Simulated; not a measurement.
Runs of the program on AlAs. Symmetry: Fm-3m, No. 225, cubic system. Conventional cell: a = 5.297 Å, b = 5.297 Å, c = 5.297 Å, α = 90.00°, β = 90.00°, γ = 90.00°. As (site symmetry m-3m) is surrounded by 6 Al at 2.65 Å. Around Al (site symmetry m-3m) lie 6 As at 2.65 Å. Measurements of this composition are mostly on another form, of space group No. 216.

| task | level | spin | cell | k mesh | gap on the mesh (eV) | pressure (GPa) | relaxed volume (Å³/atom) |
| --- | --- | --- | --- | --- | --- | --- | --- |
| single point | PBEsol0 | off | as given | 5 × 5 × 5 | none | -3.3 | - |
| relaxation of cell and atoms | PBE0 | off | relaxed | 5 × 5 × 5 | none | 0.0 | 18.26 |
| single point | PBE0 | off | as given | 5 × 5 × 5 | none | -1.6 | - |
| single point | B3LYP | off | as given | 5 × 5 × 5 | none | 2.4 | - |
| single point | PBE0 | SOC, no magnetisation | as given | 4 × 4 × 4 | none | -2.4 | - |
| relaxation of cell and atoms | PBEsol0 | off | relaxed | 5 × 5 × 5 | none | 0.0 | (b) |
| relaxation of cell and atoms | B3LYP | off | relaxed | 5 × 5 × 5 | none | 0.0 | (a) |

Alike in all rows: potentials or basis built-in PAW; cutoff (eV) 420; smearing fermi-dirac 0.05 eV; the mesh is coarse, so values aren't converged.

Q: Estimate the missing entries.

A: (a) 19.12; (b) 17.92.

Caveats: all runs use coarse meshes; the PAW data sets come from PBE, with cores solved anew for the run's functional, which leaves a small shift of forces and pressure; the thresholds are loose for stress (some runs); the plane-wave basis is chosen anew once the cell has moved, so the energies of steps on either side of that aren't comparable (some runs).

A k mesh can miss the band edges, and rows without SOC leave out spin-orbit coupling on As.

A gap of «none» marks a metal or a gap under the smearing width.

Timing: 7 timed runs behind this (inputs of 2 atoms) took 21 to 68 s of wall time each (median 37 s), on 2 threads of AMD EPYC 7R13 (Zen 3) or Intel Xeon Platinum 8259CL (Skylake/Cascade Lake), plus one NVIDIA H100 GPU for 5 of the runs. Of these: B3LYP single point, 21 s on 2 threads; PBEsol0 cell relaxation, 34 s on one NVIDIA H100 GPU, with 2 threads; PBE0 cell relaxation, 55 s on one NVIDIA H100 GPU, with 2 threads; B3LYP cell relaxation, 68 s on 2 threads. The times give a sense of scale, and aren't a controlled comparison. The hosts were shared, and the program was a development build.
